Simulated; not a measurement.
All numbers below come from an electronic-structure code, DFT PBE, scalar-relativistic, plane waves, PAW. Settings: cutoff 420 eV, Γ-centred meshes spaced at most about 0.3 Å⁻¹ (2π included), Gaussian smearing. No spin polarisation.

Each guess is relaxed in cell and atoms at zero pressure, on a coarse mesh first where it starts far from rest and then on a converged one. The steps can't lower the symmetry of the start, but it can rise. Energies are static (0 K, no zero-point motion).

This guess for BaMgF4 isn't its lowest structure:

Space group P4/mmm (No. 123). a = 4.059 Å, b = 4.059 Å, c = 6.549 Å, α = 90.00°, β = 90.00°, γ = 90.00°
| atom | site | symmetry | x | y | z |
| --- | --- | --- | --- | --- | --- |
| Ba | 1d | 4/mmm | 0.5000 | 0.5000 | 0.5000 |
| Mg | 1a | 4/mmm | 0.0000 | 0.0000 | 0.0000 |
| F | 2g | 4mm | 0.0000 | 0.0000 | 0.6870 |
| F | 2f | mmm. | 0.5000 | 0.0000 | 0.0000 |

Task: What does it relax into?

Result: P4/mmm at 18.0 Å³/atom → P4/mmm at 15.7 Å³/atom. Conventional cell: a = 3.846 Å, c = 6.358 Å. Around Ba lie 8 F at 2.96 Å; Mg has 6 F at 1.92–2.02 Å; around F on a site of symmetry 4mm lie 1 Mg at 2.02 Å, 1 F at 2.32 Å, 4 F at 2.79 Å and 4 Ba at 2.96 Å; around F on a site of symmetry mmm lie 2 Mg at 1.92 Å.

```
CELL_PARAMETERS angstrom
3.84588 0.00000 0.00000
0.00000 3.84588 0.00000
0.00000 0.00000 6.35791
ATOMIC_POSITIONS crystal
Ba 0.50000 0.50000 0.50000
Mg 0.00000 0.00000 0.00000
F 0.00000 0.00000 0.68223
F 0.50000 0.00000 0.00000
F 0.00000 0.50000 0.00000
F 0.00000 0.00000 0.31777
```

Task: How far does this end lie above the lowest form of BaMgF4 relaxed in the same way, and what is that form?

Result: It lies 259 meV/atom above the lowest of the 6 forms computed, a structure that the Crystallography Open Database (COD) lists. Space group Cmc2_1 (No. 36), orthorhombic, a = 4.145 Å, b = 14.909 Å, c = 5.916 Å. Ba is surrounded by 8 F at 2.63–2.89 Å, 1 F at 3.10 Å, 2 F at 3.46–3.48 Å and 2 Mg at 3.55 Å; Mg has 6 F at 1.97–2.08 Å and 2 Ba at 3.55 Å; F on its first site is surrounded by 1 Mg at 2.02 Å, 2 F at 2.62–2.76 Å and 3 Ba at 2.65–2.69 Å; F on its second site has 1 Mg at 1.97 Å, 2 Ba at 2.63 Å, 7 F at 2.76–3.13 Å and 1 Ba at 3.10 Å; 2 more sites not described. That form has 15.2 Å³/atom and a gap of 6.85 eV on its mesh; the guess's end has 3.21 eV. Counting F atoms around Ba and Mg (those within 1.25 times the shortest such distance or 1.15 times the sum of covalent radii), the guess's end has Ba 8, Mg 6 and the lowest form has Ba 9, Mg 6.

Kohn–Sham gaps at this level usually fall short of measured ones. Some types were kept out of the candidates beforehand, so the set may lack a known form.
